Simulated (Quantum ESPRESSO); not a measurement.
Input of a Quantum ESPRESSO 7.5 run:

pw.in

```
&CONTROL
  calculation = 'scf'
  prefix = 'pwscf'
  outdir = './tmp'
  pseudo_dir = './pseudo'
  tprnfor = .true.
  tstress = .true.
  disk_io = 'low'
/
&SYSTEM
  ibrav = 0
  nat = 2
  ntyp = 2
  ecutwfc = 45
  ecutrho = 360
  nbnd = 9
  occupations = 'smearing'
  smearing = 'fd'
  degauss = 0.00367493
/
&ELECTRONS
  conv_thr = 4d-10
  electron_maxstep = 120
  mixing_beta = 0.5
/
ATOMIC_SPECIES
P     30.9738 p_pbe_v1.5.uspp.F.UPF
Al    26.9815 al_pbe_v1.uspp.F.UPF
CELL_PARAMETERS angstrom
   0.0000000000    2.7255000000    2.7255000000
   2.7255000000    0.0000000000    2.7255000000
   2.7255000000    2.7255000000    0.0000000000
ATOMIC_POSITIONS angstrom
P      4.0882500000    4.0882500000    4.0882500000
Al     0.0000000000    0.0000000000    0.0000000000
K_POINTS automatic
8 8 8 1 1 1
```

Contents of scf2.in:

```
&CONTROL
  calculation = 'scf'
  prefix = 'pwscf'
  outdir = './tmp'
  pseudo_dir = './pseudo'
  tprnfor = .true.
  tstress = .true.
  disk_io = 'low'
/
&SYSTEM
  ibrav = 0
  nat = 2
  ntyp = 2
  ecutwfc = 45
  ecutrho = 360
  nbnd = 9
  occupations = 'fixed'
/
&ELECTRONS
  conv_thr = 1d-13
  electron_maxstep = 120
  mixing_beta = 0.5
  startingpot = 'file'
  startingwfc = 'file'
/
ATOMIC_SPECIES
P     30.9738 p_pbe_v1.5.uspp.F.UPF
Al    26.9815 al_pbe_v1.uspp.F.UPF
CELL_PARAMETERS angstrom
   0.0000000000    2.7255000000    2.7255000000
   2.7255000000    0.0000000000    2.7255000000
   2.7255000000    2.7255000000    0.0000000000
ATOMIC_POSITIONS angstrom
P      4.0882500000    4.0882500000    4.0882500000
Al     0.0000000000    0.0000000000    0.0000000000
K_POINTS automatic
8 8 8 1 1 1
```

ph.in

```
dielectric of AlP
&INPUTPH
  prefix = 'pwscf'
  outdir = './tmp'
  tr2_ph = 1d-18
  fildyn = 'dyn'
  niter_ph = 90
  alpha_mix(1) = 0.7
  epsil = .true.
  trans = .false.
  zeu = .true.
/
0.0000000000 0.0000000000 0.0000000000
```

Potentials or basis: GBRV 1.5 PBE.

Run with:

```sh
$ OMP_NUM_THREADS=1 pw.x -in pw.in > pw.out
$ OMP_NUM_THREADS=1 pw.x -in scf2.in > scf2.out
$ OMP_NUM_THREADS=1 ph.x -in ph.in > ph.out
```

Q: Predict the electronic dielectric tensor (diagonal).

A: 8.11.

Q: Predict the Born charges (mean of the diagonal).

A: P -2.22; Al +2.22 e.

Q: Predict the pressure.

A: 2.6 GPa.

Born effective charge tensors (e):
atom 1, P
```
-2.22  0.00  0.00
 0.00 -2.22  0.00
 0.00  0.00 -2.22
```
atom 2, Al
```
2.22 0.00 0.00
0.00 2.22 0.00
0.00 0.00 2.22
```

**What was measured.**

A printed reference work, textbook reports, for a bulk crystal of AlP: high-frequency dielectric constant 7.56.

A measured high-frequency dielectric constant of AlP is 7.56 (a printed reference work, textbook); the calculated 8.11 misses it by +7.3 %.

Time and hardware: the Quantum ESPRESSO run behind this (2 atoms in its input) needed 53 s of wall time on one thread of Intel Xeon 6975P-C (Granite Rapids). The host was shared with other jobs.
